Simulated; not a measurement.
# Calculated 37Cl NMR of the central transition for Cs3Bi2Cl9

Cell: a computed structure from the Materials Project (it need not be an observed phase), ions relaxed with PBE at fixed cell.

Space group P321 (No. 150); a = 7.6889, c = 9.4997 Å, γ = 120.00°.

```csv
site,Wyckoff,site symmetry,x,y,z
Cs1,1a,32.,0.0000,0.0000,0.0000
Cs2,2d,3..,0.6667,0.3333,0.6588
Bi,2d,3..,0.6667,0.3333,0.1875
Cl6,3e,.2.,0.4827,0.0000,0.0000
Cl9,6g,1,0.1611,0.8228,0.6644
```

One atom of each set is listed.

Computed with an electronic-structure code: DFT, PBE, plane waves and PAW, scalar-relativistic, 420 eV cutoff, Γ-centred 4×4×3 k-points, Fermi–Dirac smearing 0.02 eV.

37Cl has I = 3/2 and Q = -63.93 mb (Pyykkö 2018); at 28.2 T its Larmor frequency is ν₀ = 98.0 MHz. Only the quadrupole interaction is simulated: positions count from each site's isotropic chemical shift, and shift anisotropy, dipolar and J coupling are left out.

The Cl sites: Cl6 (3 atoms; 2 Bi at 2.85 Å, angle 175°); Cl9 (6 atoms; 1 Bi at 2.60 Å).

Fitted components of the simulated spectrum:

```
component  |C_Q| (MHz)     η
        A         16.8  0.04
        B         18.8  0.02
```

(1) Which site most likely gives which component?

Answers

(1) By the calculation, A is Cl6, B is Cl9. At Cl6 V_zz points along the line of its two bonds (within 3°). At Cl9 V_zz points along its bond to Bi (within 2°). Like point charges on the first shell alone (each adding as 1/d³) would put Cl6 above Cl9: the covalent part of each bond and the atoms beyond the first shell count as well.

Without spin–orbit coupling the gradients at and beside Bi can be off by some per cent, at some sites by more.

The relaxation (3 steps) took 85 s of wall time (84 s of CPU time) and 0.92 GiB at its peak, on 1 thread of Intel Xeon Platinum 8259CL CPU @ 2.50GHz (Skylake/Cascade Lake) (x86_64; 36 cores open to the job, memory cap 2.5 GiB, no GPU), a shared host with a load of 0.5 a core.
